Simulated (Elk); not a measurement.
## KF (Carobbiite) under changes of volume

One of the cells (19.074 Å³/atom); the others are scaled copies at fixed shape and fractional positions:

```
K F
1.0
     0.00000    2.67185    2.67185
     2.67185    0.00000    2.67185
     2.67185    2.67185    0.00000
K F
1 1
Direct
  0.00000 0.00000 0.00000
  0.50000 0.50000 0.50000
```

- Program: Elk 11.2.3 (patched build)
- Functional: PBEsol
- Potentials or basis: APW+lo converged
- rgkmax: 10
- k mesh: 9 × 9 × 9
- Occupations: fermi-dirac, width 0.05 eV
- Spin: no spin polarisation

```tsv
volume (Å³/atom)	energy over the lowest point (meV/atom)	gap on the mesh (eV)
17.929	3.39	6.36
18.311	0.79	6.25
18.692	0.00	6.14
19.074	0.82	6.04
19.455	?	?
19.837	6.56	5.85
20.218	11.18	5.76
```

Problem. What does the run at 19.455 Å³/atom give?

Solution. Energy over the lowest point 3.06 meV/atom; gap on the mesh 5.95 eV.

Worked out: A Birch-Murnaghan fit of order 3 (a polynomial in V^(-2/3)) to the other rows has its minimum at 18.68 Å³/atom with B0 = V·E''(V) = 33 GPa and B' = 4.8. It gives 3.05 meV/atom at 19.455 Å³/atom, against the run's 3.06. A straight line through the other rows of the gap, of slope -4.98 eV per unit of ln V (its deformation potential), gives 5.95 eV, against the run's 5.95.

Energies are extrapolated to zero smearing.

Caveats: an odd mesh through Γ misses points on the zone boundary, where band edges often lie.

Cost: 7 timed runs behind this (PBEsol equation of state; inputs of 2 atoms) took 43 to 51 s of wall time each (median 48 s), on 2 threads of Arm Neoverse V1. Launch command: `OMP_NUM_THREADS=2 elk`. The hosts were shared with other jobs, which can slow a run.
